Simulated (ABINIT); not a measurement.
The system is NbB2.

```xyz
3
Lattice="3.0860 0.0000 0.0000 -1.5430 2.6726 0.0000 0.0000 0.0000 3.3060" Properties=species:S:1:pos:R:3 pbc="T T T"
Nb    0.0000    0.0000    0.0000
B     1.5430    0.8909    1.6530
B     0.0000    1.7817    1.6530
```

```yaml
Program: ABINIT 10.8.3 (patched build)
Task: single point
Functional: PBEsol
Potentials_or_basis: PseudoDojo NC SR PBEsol v0.4.1 standard
Cutoff: 1116 eV
k_mesh: 10 × 10 × 8
Occupations: fermi-dirac, width 0.05 eV
Spin: no spin polarisation
```

On this cell: pressure 1.0 GPa; largest force under 0.003 eV/Å; band gap on the k mesh none (metal or under the smearing width).

The same run follows on a disturbed copy (atoms moved at random, drawn with an rms of 0.05 Å):

```xyz
3
Lattice="3.0860 0.0000 0.0000 -1.5430 2.6726 0.0000 0.0000 0.0000 3.3060" Properties=species:S:1:pos:R:3 pbc="T T T"
Nb    0.0032   -0.0156    0.0345
B     1.5285    0.8822    1.6358
B     0.0390    1.7519    1.7127
```

Question: What changes?

Answer: The energy (extrapolated to zero smearing) moves by +13.8 meV/atom; pressure 1.5 GPa; largest force 0.942 eV/Å; band gap on the k mesh none (metal or under the smearing width).

Forces in eV/Å, atoms in the order of the input:
```
Nb   0.104 -0.039 -0.204
B    0.693 -0.305  0.561
B   -0.797  0.344 -0.356
```

Stress tensor (GPa, compression positive):
```
 2.52 -0.31  0.09
-0.31  2.14 -0.03
 0.09 -0.03 -0.13
```

Of two timed runs behind this (PBEsol single point; inputs of 3 atoms), the shorter took 54 s of wall time and the longer 5.6 min, on one thread of Arm Neoverse V2. Launch command: `abinit run.abi > log 2>&1`. The hosts were shared with other jobs.
